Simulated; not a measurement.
Crystal: SiRu.

```
CELL_PARAMETERS angstrom
2.91612 0.00000 0.00000
0.00000 2.91612 0.00000
0.00000 0.00000 2.91612
ATOMIC_POSITIONS crystal
Ru 0.00000 0.00000 0.00000
Si 0.50000 0.50000 0.50000
```

The cell comes from a database or a generator and needn't be the stable form of this composition.

| Property | Result |
| --- | --- |
| Program | unnamed code |
| Task | relaxation of cell and atoms |
| Functional | PBE |
| Potentials or basis | all-electron LAPW, relativistic spinors |
| Basis error allowed | 0.001 eV/atom |
| k mesh | 7 × 7 × 7 |
| Occupations | fermi-dirac, width 0.05 eV |
| Spin | spin-orbit coupling, no magnetisation |

At the start: volume 12.40 Å³/atom.

Problem. How do energy, volume and symmetry change on relaxing?

Solution. Over 4 steps the energy falls by 6.5 meV/atom and the volume is 12.72 Å³/atom (+2.6 %); space group Pm-3m (No. 221, to 0.05 Å).

The path:
```tsv
step	energy change (eV)	largest force (eV/Å)	volume (Å³)
1	0.0000	0.0000	24.80
2	-0.0127	0.0000	25.52
3	-0.0130	0.0000	25.43
4	-0.0130	0.0000	25.43
```

Final structure:
```yaml
crystal:
  lattice:
    - [2.94081, 0.00000, 0.00000]
    - [0.00000, 2.94081, 0.00000]
    - [0.00000, 0.00000, 2.94081]
  atoms:
    - { symbol: Ru, position: [0.00000, 0.00000, 0.00000] }
    - { symbol: Si, position: [0.50000, 0.50000, 0.50000] }
```

Caveat: the k mesh is thin for a metal, which can move the energy by tens of meV per atom.

The PBE cell relaxation with spin-orbit coupling behind this (2 atoms in its input) took 99 s of wall time on one thread of Arm Neoverse V2, with a peak memory of 0.42 GiB. Launch command: `dft run input.yaml --threads 1 --pin off --max-ram 3072MiB --backend cpu --events-out ev --progress --plain --runs-dir out`. The host was shared, and the program was a development build.
